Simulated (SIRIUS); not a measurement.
# CuO (Tenorite) (Cc) in SIRIUS: reference runs

Aim: a first look at CuO (Tenorite) with PBE, on the cell as given.

Program: SIRIUS 7.10.0. These are calculated values, not measurements. Logs are shortened: lines on timing, memory, paths and dates and some standing lists are left out, and cuts for length are marked. The log counts tension as positive stress, the text compression.

### Step 1. Starting point

The structure is monoclinic, space group Cc (No. 9). The conventional cell has a = 4.689 Å, b = 3.427 Å, c = 5.132 Å, α = 90.00°, β = 99.65°, γ = 90.00°. Cu (site symmetry 1) is surrounded by 4 O at 1.91 to 2.02 Å. Around O (site symmetry 1) lie 4 Cu at 1.91 to 2.02 Å.

### Step 2. Single point, PBE

sirius.json

```json
{
  "control": {
    "processing_unit": "cpu",
    "verbosity": 2,
    "num_bands_to_print": 35,
    "print_forces": true,
    "print_stress": true
  },
  "parameters": {
    "electronic_structure_method": "pseudopotential",
    "xc_functionals": ["XC_GGA_X_PBE", "XC_GGA_C_PBE"],
    "gk_cutoff": 9.6,
    "pw_cutoff": 19.2,
    "ngridk": [10, 10, 5],
    "shiftk": [0, 0, 0],
    "smearing": "fermi_dirac",
    "smearing_width": 0.0018374661,
    "num_bands": 35,
    "num_mag_dims": 0,
    "num_dft_iter": 100,
    "energy_tol": 1e-08,
    "density_tol": 1e-06
  },
  "iterative_solver": {
    "type": "davidson",
    "min_tolerance": 1e-09,
    "tolerance_scale": [0.1, 0.25]
  },
  "mixer": {
    "type": "anderson",
    "beta": 0.7,
    "max_history": 8
  },
  "settings": {
    "tol_ne": 1e-10,
    "pseudo_grid_cutoff": 6.5
  },
  "unit_cell": {
    "lattice_vectors": [
      [4.430746358104, -3.237856741934, 0.0],
      [4.430746358104, 3.237856741934, 0.0],
      [-1.626212046682, 0.0, 9.560949127168]
    ],
    "atom_coordinate_units": "lattice",
    "atom_types": ["Cu", "O"],
    "atom_files": {
      "O": "O.json",
      "Cu": "Cu.json"
    },
    "atoms": {
      "Cu": [
        [0.4968, 0.0032, 0.5],
        [0.0032, 0.4968, 0.0]
      ],
      "O": [
        [0.4056, 0.5714, 0.7537],
        [0.5714, 0.4056, 0.2537]
      ]
    }
  }
}
```

Potentials or basis: PseudoDojo 0.4.1 PBE standard (scalar relativistic).

Started as:

```sh
$ upf_to_json O.upf
$ upf_to_json Cu.upf
$ OMP_NUM_THREADS=1 sirius.scf --input=sirius.json --output=out.json --task=0
```

Output:

```text
[info] SIRIUS version : 7.10.0
[info] number of MPI ranks           : 1
[info] MPI grid                      : 1 1
[info] maximum number of OMP threads : 1
[fft] FFT context for density and potential
[fft] =====================================
[fft]   comm size                             : 1
[fft]   plane wave cutoff                     : 19.2
[fft]   grid size                             : 36 36 64   total : 82944
[fft]   grid limits                           : -17 18   -17 18   -31 32
[fft]   number of G-vectors within the cutoff : 16404
[fft]   local number of G-vectors             : 16404
[fft]   number of G-shells                    : 8518
[fft] FFT context for coarse grid
[fft] =====================================
[fft]   comm size                             : 1
[fft]   plane wave cutoff                     : 19.2
[fft]   grid size                             : 36 36 64   total : 82944
[fft]   grid limits                           : -17 18   -17 18   -31 32
[fft]   number of G-vectors within the cutoff : 16404
[fft]   local number of G-vectors             : 16404
[fft]   number of G-shells                    : 8518
[unit cell] lattice vectors
[unit cell]   a1 :       4.4307463581     -3.2378567419      0.0000000000
[unit cell]   a2 :       4.4307463581      3.2378567419      0.0000000000
[unit cell]   a3 :      -1.6262120467      0.0000000000      9.5609491272
[unit cell] reciprocal lattice vectors
[unit cell]   b1 :       0.7090436689     -0.9702691947      0.1206005116
[unit cell]   b2 :       0.7090436689      0.9702691947      0.1206005116
[unit cell]   b3 :      -0.0000000000      0.0000000000      0.6571717121
[unit cell] unit cell volume :       274.32508460 [a.u.^3]
[unit cell] 1/sqrt(omega)    :         0.06037640
[unit cell] MT volume        :         0.00000000 ( 0.00%)
[unit cell] IT volume        :       274.32508460 (100.00%)
[unit cell] number of atom types : 2
[unit cell] type id : 0 symbol : Cu mt_radius :  14.910000 num_atoms : 2
[unit cell] type id : 1 symbol :  O mt_radius :   9.350000 num_atoms : 2
[unit cell] total number of atoms : 4
[unit cell] number of symmetry classes : 2
[unit cell] number of PAW atoms : 0
[unit cell] atom id  type id  class id             position                      vector_field
[unit cell] ------------------------------------------------------------------------------------------
[unit cell]      0        0        0      0.49680   0.00320   0.50000      0.00000   0.00000   0.00000
[unit cell]      1        0        0      0.00320   0.49680   0.00000      0.00000   0.00000   0.00000
[unit cell]      2        1        1      0.40560   0.57140   0.75370      0.00000   0.00000   0.00000
[unit cell]      3        1        1      0.57140   0.40560   0.25370      0.00000   0.00000   0.00000
[unit cell] atom id         position (Cartesian, a.u.)
[unit cell] ---------------------------------------------
[unit cell]      0       1.402267   -1.598206    4.780475
[unit cell]      1       2.215373    1.598206    0.000000
[unit cell]      2       3.103163    0.536837    7.206087
[unit cell]      3       3.916269   -0.536837    2.425613
[unit cell] class id : 0 atom id : 0 1
[unit cell] class id : 1 atom id : 2 3
[unit cell] minimum bond length:     3.604454
[unit cell] total number of pseudo wave-functions: 28
[sym] space group number   : 9
[sym] international symbol : Cc
[sym] Hall symbol          : C -2yc
[sym] space group transformation matrix :
[sym]   0.5000  0.5000  0.0000
[sym]  -0.5000  0.5000  0.0000
[sym]   0.0000  0.0000  1.0000
[... 295 lines left out ...]
[diagonalize] ik:    2   -3.674637   -3.674617   -2.115781   -2.115620   -2.114388   -2.114124   -2.098974   -2.098845   -0.262328   -0.220029    0.175013    0.252908    0.263750    0.272207    0.321165    0.333375    0.354833    0.365518    0.372742    0.380676    0.383027    0.392618    0.394332    0.403335    0.459079    0.485018    0.571308    0.724474    0.737067    0.858522    0.972120    1.012282    1.064213    1.093807    1.130247
[diagonalize] ik:    3   -3.674626   -3.674611   -2.115930   -2.115623   -2.114350   -2.114154   -2.099085   -2.098842   -0.253464   -0.217463    0.188650    0.229692    0.250210    0.268499    0.311101    0.316405    0.359315    0.368438    0.377642    0.381670    0.384603    0.398474    0.400513    0.405759    0.458174    0.479299    0.611995    0.690497    0.783449    0.800042    0.930336    0.970929    1.049722    1.087766    1.144949
[diagonalize] ik:    4   -3.674616   -3.674608   -2.116051   -2.115626   -2.114305   -2.114191   -2.099174   -2.098840   -0.245755   -0.215381    0.198405    0.204846    0.249161    0.268532    0.300940    0.304761    0.364062    0.370678    0.379691    0.380887    0.387544    0.403615    0.404680    0.410183    0.459404    0.474012    0.643004    0.668617    0.747991    0.831052    0.901554    0.936699    1.037167    1.076960    1.162257
[diagonalize] ...
[diagonalize] ik:  136   -3.674616   -3.674606   -2.115927   -2.115775   -2.114304   -2.114192   -2.099061   -2.098945   -0.241458   -0.226370    0.215974    0.228459    0.258359    0.280311    0.284825    0.308199    0.360703    0.367936    0.370779    0.378875    0.389259    0.394808    0.400097    0.406019    0.433305    0.466942    0.640056    0.679321    0.826153    0.859035    0.887445    0.975020    1.035608    1.065694    1.079384
[diagonalize] ik:  137   -3.674622   -3.674612   -2.115931   -2.115661   -2.114303   -2.114197   -2.099075   -2.098867   -0.244216   -0.228838    0.211451    0.235172    0.256103    0.272409    0.282280    0.320762    0.357774    0.370524    0.373097    0.379527    0.388816    0.392663    0.400805    0.406424    0.436664    0.474431    0.633013    0.678798    0.824391    0.847265    0.881483    0.976051    1.070652    1.083564    1.110324
[diagonalize] ik:  138   -3.674624   -3.674613   -2.115797   -2.115757   -2.114311   -2.114194   -2.098966   -2.098942   -0.247384   -0.230771    0.212560    0.235197    0.266955    0.283883    0.301101    0.306222    0.361564    0.361768    0.371721    0.375376    0.385632    0.393062    0.401499    0.404709    0.438376    0.465011    0.625400    0.668337    0.842168    0.906682    0.911008    0.960688    1.042675    1.052492    1.086707
[diagonalize] ik:  139   -3.674630   -3.674619   -2.115783   -2.115657   -2.114311   -2.114198   -2.098966   -2.098871   -0.250771   -0.233978    0.210064    0.244545    0.266063    0.280372    0.295342    0.317106    0.358347    0.365736    0.372172    0.376609    0.385384    0.393341    0.400814    0.404858    0.442894    0.470269    0.613035    0.660108    0.845364    0.904165    0.919320    0.968343    1.053820    1.074495    1.122074
[diagonalize] ik:  140   -3.674636   -3.674626   -2.115676   -2.115644   -2.114314   -2.114202   -2.098886   -2.098871   -0.255001   -0.237970    0.209029    0.250570    0.269621    0.280079    0.312665    0.315156    0.357596    0.359304    0.373595    0.376818    0.381988    0.390572    0.402563    0.404629    0.458638    0.468287    0.595048    0.641727    0.848014    0.936273    0.969068    0.985178    1.033247    1.047957    1.162810
[find] Charges and magnetic moments
[find] --------------------------------------------------------------------------------
[find] total charge          : 50.000000
[find] Energy
[find] --------------------------------------------------------------------------------
[find] valence_eval_sum               :     -30.78660205
[find] <rho|V^{XC}>                   :     -57.48699491
[find] <rho|E^{XC}>                   :     -54.93864144
[find] <mag|B^{XC}>                   :       0.00000000
[find] <rho|V^{H}>                    :     271.32751824
[find] one-electron contribution      :    -244.62712538 (Ha),    -489.25425076 (Ry)
[find] hartree contribution           :     135.66375912
[find] xc contribution                :     -54.93864144
[find] ewald contribution             :    -248.30919366
[find] PAW contribution               :       0.00000000
[find] smearing (-TS)                 :      -0.00071599
[find] SCF correction                 :      -0.00000622
[find] Total energy                   :    -412.21120758 (Ha),    -824.42241516 (Ry)
[find] Free energy (E-TS)             :    -412.21192357 (Ha),    -824.42384714 (Ry)
[find] band gap (eV)                  :       0.00000000
[find] Efermi                         :       0.46109308
[find] iteration : 11, RMS : 1.364369623676e-07, energy difference : -6.926370588189e-10
[find] Hartree energy of density residual : 2.049679530817e-12
[find] bands are converged : true
[find] iterative solver converged : true
[find] converged after 12 SCF iterations!
[find] Charges and magnetic moments
[find] --------------------------------------------------------------------------------
[find] total charge          : 50.000000
[find] Energy
[find] --------------------------------------------------------------------------------
[find] valence_eval_sum               :     -30.78660205
[find] <rho|V^{XC}>                   :     -57.48699491
[find] <rho|E^{XC}>                   :     -54.93864144
[find] <mag|B^{XC}>                   :       0.00000000
[find] <rho|V^{H}>                    :     271.32751824
[find] one-electron contribution      :    -244.62712538 (Ha),    -489.25425076 (Ry)
[find] hartree contribution           :     135.66375912
[find] xc contribution                :     -54.93864144
[find] ewald contribution             :    -248.30919366
[find] PAW contribution               :       0.00000000
[find] smearing (-TS)                 :      -0.00071599
[find] SCF correction                 :      -0.00000622
[find] Total energy                   :    -412.21120758 (Ha),    -824.42241516 (Ry)
[find] Free energy (E-TS)             :    -412.21192357 (Ha),    -824.42384714 (Ry)
[find] band gap (eV)                  :       0.00000000
[find] Efermi                         :       0.46109308
[ground_state] === stress tensor components [kbar] ===
[ground_state] === stress_kin ===
[ground_state] -140142.477200   -0.000000 -545.737579
[ground_state]    -0.000000-141601.602708   -0.000000
[ground_state]  -545.737579   -0.000000-139569.214094
[ground_state] === stress_har ===
[ground_state] -51878.629251   -0.000000 3052.464014
[ground_state]    -0.000000-41097.566611   -0.000000
[ground_state]  3052.464014   -0.000000-52521.437983
[ground_state] === stress_ewald ===
[ground_state] 83553.554162    0.000000 5302.714754
[ground_state]     0.000000100825.997774    0.000000
[ground_state]  5302.714754    0.00000081928.859194
[ground_state] === stress_vloc ===
[ground_state] 33449.661484    0.000000-8036.307717
[ground_state]     0.000000 6190.674443   -0.000000
[ground_state] -8036.307717   -0.00000035432.830453
[ground_state] === stress_xc ===
[ground_state]  3463.090299    0.000000    6.390071
[ground_state]     0.000000 3477.400821    0.000000
[ground_state]     6.390071    0.000000 3459.873602
[ground_state] === stress_core ===
[ground_state] 13878.252360    0.000000    1.833437
[ground_state]     0.00000013880.974065    0.000000
[ground_state]     1.833437    0.00000013879.238173
[ground_state] === stress_nonloc ===
[ground_state] 57625.043711    0.000000  235.357240
[ground_state]     0.00000058258.215561    0.000000
[ground_state]   235.357240    0.00000057342.801876
[ground_state] === stress_us_nl ===
[ground_state] 57625.043711    0.000000  235.357240
[ground_state]     0.00000058258.215561    0.000000
[ground_state]   235.357240    0.00000057342.801876
[ground_state] === stress_total ===
[ground_state]   -51.504434   -0.000000   16.714220
[ground_state]    -0.000000  -65.906655   -0.000000
[ground_state]    16.714220   -0.000000  -47.048779
[ground_state] ==== total Forces in Ha/bohr =====
[ground_state] atom:    0, force:      -0.0122931     -0.0067847      0.0047520
[ground_state] atom:    1, force:      -0.0122931      0.0067847      0.0047520
[ground_state] atom:    2, force:       0.0122916     -0.0061806     -0.0047515
[ground_state] atom:    3, force:       0.0122916      0.0061806     -0.0047515
[ground_state] ==== ultrasoft contribution from Qij =====
[ground_state] atom:    0, force:       0.0000000      0.0000000      0.0000000
[ground_state] atom:    1, force:       0.0000000      0.0000000      0.0000000
[ground_state] atom:    2, force:       0.0000000      0.0000000      0.0000000
[ground_state] atom:    3, force:       0.0000000      0.0000000      0.0000000
[ground_state] ==== non-local contribution from Beta-projector =====
[ground_state] atom:    0, force:      -0.0326684     -0.0309972      0.0176903
[ground_state] atom:    1, force:      -0.0326684      0.0309972      0.0176903
[ground_state] atom:    2, force:      -0.0216671     -0.1402469      0.0173348
[ground_state] atom:    3, force:      -0.0216671      0.1402469      0.0173348
[ground_state] ==== contribution from local potential =====
[ground_state] atom:    0, force:       0.5721902      0.5668325     -0.2786047
[ground_state] atom:    1, force:       0.5721902     -0.5668325     -0.2786047
[ground_state] atom:    2, force:      -0.5194361     -1.5343212      0.2448840
[ground_state] atom:    3, force:      -0.5194361      1.5343212      0.2448840
[ground_state] ==== contribution from core density =====
[ground_state] atom:    0, force:       0.0012650      0.0014884     -0.0008301
[ground_state] atom:    1, force:       0.0012650     -0.0014884     -0.0008301
[ground_state] atom:    2, force:       0.0003149      0.0046915     -0.0004737
[ground_state] atom:    3, force:       0.0003149     -0.0046915     -0.0004737
[ground_state] ==== Ewald forces from ions =====
[ground_state] atom:    0, force:      -0.5530798     -0.5441084      0.2664966
[ground_state] atom:    1, force:      -0.5530798      0.5441084      0.2664966
[ground_state] atom:    2, force:       0.5530798      1.6636966     -0.2664966
[ground_state] atom:    3, force:       0.5530798     -1.6636966     -0.2664966
[~DFT_ground_state] local op. applied: 138755
[~DFT_ground_state] evp. work count: 16531.7
[~DFT_ground_state] number of iterative solver steps: 5417
```

Wall time 8.8 min (1 thread of Arm Neoverse V1, shared host); peak memory 1.5 GiB.

What came out:

```
Free energy            : -11216.8579 eV
Pressure               : 5.5 GPa
Largest force          : 0.762 eV/Å
Band gap on the k mesh : none (metal or under the smearing width)
```

Forces in eV/Å, atoms in the order of the input:
```
Cu  -0.632 -0.349  0.244
Cu  -0.632  0.349  0.244
O    0.632 -0.318 -0.244
O    0.632  0.318 -0.244
```

Caveat: the run has no spin polarisation; semilocal functionals often make such compounds metallic where correlation or magnetic order opens a gap, which also shifts bond lengths. With open d or f shells a metallic result of PBE can be an artefact of self-interaction; +U or a hybrid may open a gap.
